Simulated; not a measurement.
# Polymorphs of RbTe

Method: DFT PBE, scalar-relativistic, plane waves, PAW. Settings: cutoff 420 eV, Γ-centred meshes no coarser than 0.19 Å⁻¹ for metals and 0.3 Å⁻¹ for insulators (2π included), Gaussian smearing.

All energies are static (0 K, no zero-point motion). The comparison covers the computed candidates alone. The k mesh leaves about 4 meV/atom of noise in metals. Spin–orbit coupling is left out. No run is spin-polarised.

```json
{"#": "1", "started from": "database cell", "space group": "P-62m (No. 189)", "atoms": "12", "V (Å³/atom)": "49.2", "ΔE (meV/atom)": "0", "gap on mesh (eV)": "0.45"}
{"#": "2", "started from": "database cell", "space group": "Pbam (No. 55)", "atoms": "8", "V (Å³/atom)": "41.6", "ΔE (meV/atom)": "25", "gap on mesh (eV)": "0.85"}
{"#": "3", "started from": "cinnabar type, changed", "space group": "Pm-3m (No. 221)", "atoms": "2", "V (Å³/atom)": "41.5", "ΔE (meV/atom)": "299", "gap on mesh (eV)": "0.00"}
{"#": "4", "started from": "CuPt (L1_1) type", "space group": "R-3m (No. 166)", "atoms": "2", "V (Å³/atom)": "42.1", "ΔE (meV/atom)": "363", "gap on mesh (eV)": "0.00"}
```

The lowest structure: Space group P-62m (No. 189), hexagonal, a = 10.108 Å, c = 6.673 Å. Rb on Wyckoff site f (3 atoms of the primitive cell) is coordinated by 6 Te at 3.77–3.82 Å; Rb on Wyckoff site g (3 atoms of the primitive cell) is coordinated by 6 Te at 3.72–3.77 Å; Te on Wyckoff site e (2 atoms of the primitive cell) has 1 Te at 2.82 Å; around Te on Wyckoff site h (4 atoms of the primitive cell) lie 1 Te at 2.84 Å. Its energy against the elements is -0.848 eV/atom. Formation energies are uncorrected and refer to the lowest elemental structures computed at the same level.

Space group P-62m (No. 189). a = 10.108 Å, b = 10.108 Å, c = 6.673 Å, α = 90.00°, β = 90.00°, γ = 120.00°
```csv
atom,site,symmetry,x,y,z
Rb,3f,m2m,0.6539,0.0000,0.0000
Rb,3g,m2m,0.3201,0.0000,0.5000
Te,2e,3.m,0.0000,0.0000,0.2114
Te,4h,3..,0.3333,0.6667,0.2876
```

The second: Space group Pbam (No. 55), orthorhombic, a = 5.973 Å, b = 11.277 Å, c = 4.946 Å. Around Rb lie 1 Rb at 3.70 Å, 8 Te at 3.73–4.07 Å and 2 Rb at 3.97 Å; around Te lie 1 Te at 2.86 Å.

Which structure would take over first under pressure, if all were incompressible?

Number 2, Pbam (No. 55), has the least ΔE/ΔV: 25 meV/atom over 49.21 − 41.64 Å³/atom, about 0.54 GPa. This crude estimate ignores compression.

Timing: 9 of the runs behind this took 4.5 s to 12 min of wall time each (median 1.8 min), on 1 to 4 threads of various Arm Neoverse and Intel Xeon processors (where recorded). Launch command of the longest: `dft run input.yaml --threads 1 --pin off --max-ram 2560MiB --backend cpu --events-out ev --progress --plain --runs-dir out`. Some hosts were shared, so the times are rough. The program was a development build.
